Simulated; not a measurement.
# NaTiO2: magnetic states, part 2 of 2

This session on NaTiO2 sets out to test the held total moment.

DFT PBE, scalar-relativistic, plane waves, PAW. Earlier steps stand in the parts before.

## 7. Held total moment: 1 μB

input.yaml reads:

```yaml
crystal:
  lattice:
    - [1.50659145, 0.8698309792, 5.3990454898]
    - [-1.50659145, 0.8698309792, 5.3990454898]
    - [0.0, -1.7396619585, 5.3990454898]
  atoms:
    - { symbol: Na, position: [0.0, 0.0, 0.0] }
    - { symbol: Ti, position: [0.5, 0.5, 0.5] }
    - { symbol: O, position: [0.76380361, 0.76380361, 0.76380361] }
    - { symbol: O, position: [0.23619639, 0.23619639, 0.23619639] }
basis:
  ecutwfc: 420
kpoints:
  mp_grid: { grid: [18, 18, 18] }
hamiltonian:
  xc: pbe
scf:
  occupations: { method: gaussian, width: 0.1 }
  lower_state_search: "off"
output:
  forces: true
  stress: true
  eigenvalues: true
magnetization:
  spin_polarized: true
  initial_magnetization: 1.0
  spin_locking: { lock_magnetization: hard }
```

Run with:

```
$ dft run input.yaml --threads 1 --pin off --max-ram 2560MiB --backend cpu --events-out ev --progress --plain --runs-dir out
```

Standard output, shortened:

```text
Warning: output.stress: scf.convergence.dr2_threshold = 1e-7 eV (the SCF's general default) is looser than the 4e-10 eV advised for a printed stress (1e-10 eV for each atom of the cell: 4). What an SCF threshold leaves in a stress goes as its square root, and in the free energy as the [...]
Warning: RAYON_NUM_THREADS=1 ignored (pool sized by the plan → 1); use --threads N
[...]
Pseudopotentials: kind: paw
Pseudopotential: Na, paw, valence charge 9, recommended cutoff 420 eV (normal), Na.paw
Pseudopotential: Ti, paw, valence charge 12, recommended cutoff 420 eV (normal), Ti.paw
Pseudopotential: O, paw, valence charge 6, recommended cutoff 420 eV (normal), O.paw
Functional definition: PBE
[...]
Crystal: 4 atoms, lattice volume = 42.452 Å³
Basis set: ecut = 420 eV, 799 PW (Γ), FFT grids on a1−a3, a2−a3, a3, exchange–correlation on 48×48×80 points (8 copies of the dense FFT grid, shifted against one another)
Bands: 21, of which v1, the nominal top of the filled ones, is band 17 counted from 1 (16 counted from 0)
[...]
Magnetization: 1.0000 μB (17.0000 up, 16.0000 down)
Absolute magnetization: 1.0219 μB (∫|ρ↑−ρ↓|, with the PAW one-centre terms)
Spin contamination: 0.0038 ħ² per cell (⟨S²⟩ above its minimum at these occupations)
Per-site moments (μB) at R_I (Å): [(0.0015305894549992184, 0.9675586067800378), (0.6510267250335886, 0.8548519432904765), (0.01486264682967708, 0.8548519432904766), (0.014862646829677022, 0.8548519432904765)]
Free energy (F): -5125.745631 eV
[...]
E sigma→0 (E₀):  -5125.742614 eV
Entropy (-TS):   -0.006035 eV (-1.509 meV/atom)
Fermi energy:    11.755422 (↑ 11.867747, ↓ 9.870577) eV
[...]
--- Forces (eV/Å), atoms counted from 1 ---
  atom   1  Na    -0.00000000     0.00000000     0.00000000
  atom   2  Ti    -0.00000000     0.00000000     0.00000000
  atom   3  O     -0.00000000    -0.00000000     0.04021021
  atom   4  O      0.00000000     0.00000000    -0.04021021
[...]
--- Stress (GPa, compression-positive) ---
        3.150136       0.000000       0.000000
        0.000000       3.150136      -0.000000
        0.000000      -0.000000       4.221875
  P = ⅓ Tr σ = 3.5074 GPa (35.074 kbar)
--- Band table (eV; the first three rows and the last of 1160) ---
[... band rows left out ...]
[...]
```

Wall time 50 s (1 thread of Arm Neoverse V2, shared host); peak memory 0.94 GiB.

Read-out: -1281.4357 eV/atom at zero smearing, pressure 3.51 GPa, largest force 0.040 eV/Å and no gap on the mesh. Site moments in spheres: Ti +0.65 μB; cell moment 1.00 μB.

## 8. Held total moment set to 1.25 μB

Edit input.yaml of step 7 so:

```diff
@@ -25,3 +25,3 @@
   spin_polarized: true
-  initial_magnetization: 1.0
+  initial_magnetization: 1.25
   spin_locking: { lock_magnetization: hard }
```

Run with:

```
$ dft run input.yaml --threads 1 --pin off --max-ram 2560MiB --backend cpu --events-out ev --progress --plain --runs-dir out
```

Standard output, shortened:

```text
[...]
SCF converged after 10 iterations
Stability checked in part: among states of this total moment the steps that led to this state did not find it unstable. No probe was made; neither looks for a lower state of another moment (fixed_total_moment; see scf.lower_state_search)
Magnetization: 1.2500 μB (17.1250 up, 15.8750 down)
Absolute magnetization: 1.2511 μB (∫|ρ↑−ρ↓|, with the PAW one-centre terms)
Spin contamination: 0.0030 ħ² per cell (⟨S²⟩ above its minimum at these occupations)
Per-site moments (μB) at R_I (Å): [(0.0017312203590538109, 0.9675586067800378), (0.7221756538427562, 0.8548519432904765), (0.07971574686965953, 0.8548519432904766), (0.07971574686965957, 0.8548519432904765)]
Free energy (F): -5125.237819 eV
[...]
E sigma→0 (E₀):  -5125.232909 eV
Entropy (-TS):   -0.009819 eV (-2.455 meV/atom)
Fermi energy:    9.950936 (↑ 12.100034, ↓ 7.801837) eV
[...]
--- Forces (eV/Å), atoms counted from 1 ---
  atom   1  Na    -0.00000000     0.00000000     0.00000000
  atom   2  Ti    -0.00000000    -0.00000000    -0.00000000
  atom   3  O     -0.00000000     0.00000000    -0.20160029
  atom   4  O      0.00000000    -0.00000000     0.20160029
[...]
--- Stress (GPa, compression-positive) ---
        4.910695       0.000000       0.000000
        0.000000       4.910695      -0.000000
        0.000000      -0.000000       6.292744
  P = ⅓ Tr σ = 5.3714 GPa (53.714 kbar)
--- Band table (eV; the first three rows and the last of 1160) ---
  k-point 0 ↑: bands = ["-46.5192", "-40.8729", "-22.8716", "-22.6119", "-22.6119", "-12.8589", "-12.7180", "-12.7180", "-8.8267", "-7.5420", "4.0113", "5.8557", "5.8557", "7.5066", "7.9493", "7.9493", "11.7648", "11.7648", "12.4283", "13.6869", "14.8984", "14.8984"]
[...]
```

It took 49 s on 1 thread of Arm Neoverse V2, shared host; peak memory 0.94 GiB.

Read-out: -1281.3082 eV/atom at zero smearing, pressure 5.37 GPa, largest force 0.202 eV/Å and no gap on the mesh. Site moments in spheres: Ti +0.72, O +0.08 (×2) μB; cell moment 1.25 μB.

## 9. Held total moment: 1.5 μB

Edit input.yaml of step 8 so:

```diff
@@ -25,3 +25,3 @@
   spin_polarized: true
-  initial_magnetization: 1.25
+  initial_magnetization: 1.5
   spin_locking: { lock_magnetization: hard }
```

Run with:

```
$ dft run input.yaml --threads 1 --pin off --max-ram 2560MiB --backend cpu --events-out ev --progress --plain --runs-dir out
```

Standard output, shortened:

```text
[...]
SCF converged after 10 iterations
Stability checked in part: among states of this total moment the steps that led to this state did not find it unstable. No probe was made; neither looks for a lower state of another moment (fixed_total_moment; see scf.lower_state_search)
an eigenvalue changed by more than its tolerance at an iteration that met the thresholds in force, so the SCF went on 1 time: the last check found none over its tolerance
Magnetization: 1.5000 μB (17.2500 up, 15.7500 down)
Absolute magnetization: 1.5009 μB (∫|ρ↑−ρ↓|, with the PAW one-centre terms)
Spin contamination: 0.0024 ħ² per cell (⟨S²⟩ above its minimum at these occupations)
Per-site moments (μB) at R_I (Å): [(0.0022941673927838685, 0.9675586067800378), (0.7931392922207089, 0.8548519432904765), (0.14302799816903644, 0.8548519432904766), (0.14302799816903644, 0.8548519432904765)]
Free energy (F): -5124.676409 eV
[...]
E sigma→0 (E₀):  -5124.670708 eV
Entropy (-TS):   -0.011401 eV (-2.850 meV/atom)
Fermi energy:    10.015208 (↑ 12.355448, ↓ 7.674968) eV
[...]
--- Forces (eV/Å), atoms counted from 1 ---
  atom   1  Na    -0.00000000     0.00000000     0.00000000
  atom   2  Ti    -0.00000000     0.00000000    -0.00000000
  atom   3  O     -0.00000000     0.00000000    -0.42953496
  atom   4  O      0.00000000    -0.00000000     0.42953496
[...]
--- Stress (GPa, compression-positive) ---
        7.099607       0.000000       0.000000
        0.000000       7.099607      -0.000000
        0.000000      -0.000000       7.988359
  P = ⅓ Tr σ = 7.3959 GPa (73.959 kbar)
--- Band table (eV; the first three rows and the last of 1160) ---
  k-point 0 ↑: bands = ["-46.2611", "-40.9301", "-22.6382", "-22.3675", "-22.3675", "-12.9158", "-12.7757", "-12.7757", "-8.9310", "-7.6543", "3.9421", "5.8163", "5.8163", "7.3776", "7.8352", "7.8352", "11.9276", "11.9276", "12.5521", "13.6292", "15.0419", "15.0419"]
[...]
```

It took 60 s on 1 thread of Arm Neoverse V2, shared host; peak memory 0.94 GiB.

Read-out: -1281.1677 eV/atom at zero smearing, pressure 7.40 GPa, largest force 0.430 eV/Å and no gap on the mesh. Site moments in spheres: Ti +0.79, O +0.14 (×2) μB; cell moment 1.50 μB.

## 10. Held total moment set to 1.75 μB

Edit input.yaml of step 9 so:

```diff
@@ -25,3 +25,3 @@
   spin_polarized: true
-  initial_magnetization: 1.5
+  initial_magnetization: 1.75
   spin_locking: { lock_magnetization: hard }
```

Run with:

```
$ dft run input.yaml --threads 1 --pin off --max-ram 2560MiB --backend cpu --events-out ev --progress --plain --runs-dir out
```

Standard output, shortened:

```text
[...]
SCF converged after 10 iterations
Stability checked in part: among states of this total moment the steps that led to this state did not find it unstable. No probe was made; neither looks for a lower state of another moment (fixed_total_moment; see scf.lower_state_search)
Magnetization: 1.7500 μB (17.3750 up, 15.6250 down)
Absolute magnetization: 1.7509 μB (∫|ρ↑−ρ↓|, with the PAW one-centre terms)
Spin contamination: 0.0020 ħ² per cell (⟨S²⟩ above its minimum at these occupations)
Per-site moments (μB) at R_I (Å): [(0.0030365332626019472, 0.9675586067800378), (0.8628921915546109, 0.8548519432904765), (0.20600582190630676, 0.8548519432904766), (0.20600582190630667, 0.8548519432904765)]
Free energy (F): -5124.068352 eV
[...]
E sigma→0 (E₀):  -5124.061580 eV
Entropy (-TS):   -0.013544 eV (-3.386 meV/atom)
Fermi energy:    10.104553 (↑ 12.626143, ↓ 7.582963) eV
[...]
--- Forces (eV/Å), atoms counted from 1 ---
  atom   1  Na    -0.00000000     0.00000000    -0.00000000
  atom   2  Ti    -0.00000000    -0.00000000     0.00000000
  atom   3  O     -0.00000000     0.00000000    -0.67758158
  atom   4  O      0.00000000    -0.00000000     0.67758158
[...]
--- Stress (GPa, compression-positive) ---
        9.343180       0.000000       0.000000
        0.000000       9.343180      -0.000000
        0.000000      -0.000000       9.930628
  P = ⅓ Tr σ = 9.5390 GPa (95.390 kbar)
--- Band table (eV; the first three rows and the last of 1160) ---
  k-point 0 ↑: bands = ["-45.9954", "-40.9904", "-22.4002", "-22.1145", "-22.1145", "-12.9756", "-12.8365", "-12.8365", "-9.0350", "-7.7662", "3.8733", "5.7737", "5.7737", "7.2511", "7.7202", "7.7202", "12.0967", "12.0967", "12.6799", "13.5696", "15.1931", "15.1931"]
[...]
```

It took 50 s on 1 thread of Arm Neoverse V2, shared host; peak memory 0.94 GiB.

This run gives -1281.0154 eV/atom at zero smearing, pressure 9.54 GPa, largest force 0.678 eV/Å and no gap on the mesh. Site moments in spheres: Ti +0.86, O +0.21 (×2) μB; cell moment 1.75 μB.

## 11. Held total moment: 2 μB

Edit input.yaml of step 10 so:

```diff
@@ -25,3 +25,3 @@
   spin_polarized: true
-  initial_magnetization: 1.75
+  initial_magnetization: 2.0
   spin_locking: { lock_magnetization: hard }
```

Run with:

```
$ dft run input.yaml --threads 1 --pin off --max-ram 2560MiB --backend cpu --events-out ev --progress --plain --runs-dir out
```

Standard output, shortened:

```text
Warning: output.stress: scf.convergence.dr2_threshold = 1e-7 eV (the SCF's general default) is looser than the 4e-10 eV advised for a printed stress (1e-10 eV for each atom of the cell: 4). What an SCF threshold leaves in a stress goes as its square root, and in the free energy as the [...]
Warning: RAYON_NUM_THREADS=1 ignored (pool sized by the plan → 1); use --threads N
[...]
[... 5 set-up lines as earlier in the session ...]
[...]
Crystal: 4 atoms, lattice volume = 42.452 Å³
Basis set: ecut = 420 eV, 799 PW (Γ), FFT grids on a1−a3, a2−a3, a3, exchange–correlation on 48×48×80 points (8 copies of the dense FFT grid, shifted against one another)
Bands: 22, of which v1, the nominal top of the filled ones, is band 17 counted from 1 (16 counted from 0)
[...]
Magnetization: 2.0000 μB (17.5000 up, 15.5000 down)
Absolute magnetization: 2.0009 μB (∫|ρ↑−ρ↓|, with the PAW one-centre terms)
Spin contamination: 0.0018 ħ² per cell (⟨S²⟩ above its minimum at these occupations)
Per-site moments (μB) at R_I (Å): [(0.003952603724552419, 0.9675586067800378), (0.9308217334717288, 0.8548519432904765), (0.2689349113526756, 0.8548519432904766), (0.26893491135267567, 0.8548519432904765)]
Free energy (F): -5123.417441 eV
[...]
E sigma→0 (E₀):  -5123.409545 eV
Entropy (-TS):   -0.015792 eV (-3.948 meV/atom)
Fermi energy:    10.184168 (↑ 12.866810, ↓ 7.501525) eV
[...]
--- Forces (eV/Å), atoms counted from 1 ---
  atom   1  Na    -0.00000000     0.00000000     0.00000000
  atom   2  Ti    -0.00000000     0.00000000    -0.00000000
  atom   3  O     -0.00000000     0.00000000    -0.96250485
  atom   4  O      0.00000000    -0.00000000     0.96250485
[...]
--- Stress (GPa, compression-positive) ---
       11.551768       0.000000       0.000000
        0.000000      11.551768      -0.000000
        0.000000      -0.000000      12.258651
  P = ⅓ Tr σ = 11.7874 GPa (117.874 kbar)
--- Band table (eV; the first three rows and the last of 1160) ---
[... band rows left out ...]
[...]
```

It took 50 s on 1 thread of Arm Neoverse V2, shared host; peak memory 0.94 GiB.

Read-out: -1280.8524 eV/atom at zero smearing, pressure 11.79 GPa, largest force 0.963 eV/Å and no gap on the mesh. Site moments in spheres: Ti +0.93, O +0.27 (×2) μB; cell moment 2.00 μB.

## 12. Summary: the held total moment

The total moment of the cell is held at each value, at fixed atoms.

```tsv
held moment (μB/cell)	energy above the lowest (meV/atom)	pressure (GPa)
0.00	1.48	1.9
0.25	1.29	2.0
0.50	0.44	2.3
0.75	0.00	2.7
1.00	2.22	3.5
1.25	130	5.4
1.50	270	7.4
1.75	422	9.5
2.00	585	11.8
```

## 13. Results

The summary covers parts 1 to 2.

| quantity | value |
| --- | --- |
| held moment of lowest energy | 0.75 μB/cell |

In words: The energy is lowest at 0.75 μB per cell on this grid, 1.48 meV/atom under the state without net moment. The pressure climbs by 9.9 GPa from the first to the last point: a larger moment wants a larger cell.
